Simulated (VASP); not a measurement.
Crystal: SiC (Moissanite 3C).

```
CELL_PARAMETERS angstrom
0.00000 2.17900 2.17900
2.17900 0.00000 2.17900
2.17900 2.17900 0.00000
ATOMIC_POSITIONS crystal
Si 0.00000 0.00000 0.00000
C 0.75000 0.75000 0.75000
```

Base run:

```yaml
Program: VASP 6.6.1
Functional: r2SCAN-EpsX
Potentials_or_basis: VASP PAW PBE potentials, release 64 (Si, C)
Cutoff: 520 eV
k_mesh: 8 × 8 × 8
Occupations: gaussian, width 0.02 eV
Spin: no spin polarisation
```

Its results: band gap on the k mesh 2.55 eV, indirect (least direct gap 6.05 eV); pressure -2.4 GPa.

Task: After a change of settings the same cell gave: band gap on the k mesh 2.03 eV, indirect (least direct gap 5.51 eV); pressure -1.5 GPa. Which change was it?
A. functional from r2SCAN-EpsX to HSE06
B. functional from r2SCAN-EpsX to PBE0
C. functional from r2SCAN-EpsX to HSE03

Result: C.

Caveats: the PAW data sets were made with another functional, which shifts forces and pressure a little.

Time and hardware: 4 timed runs behind this (inputs of 2 atoms) took 4.7 to 5.7 min of wall time each, on 4 MPI ranks of AMD EPYC 9R45 (Zen 5). Of these: PBE0 band structure, 4.7 min; HSE03 band structure, 5.7 min. This isn't a like-for-like benchmark. The hosts were shared with other jobs.
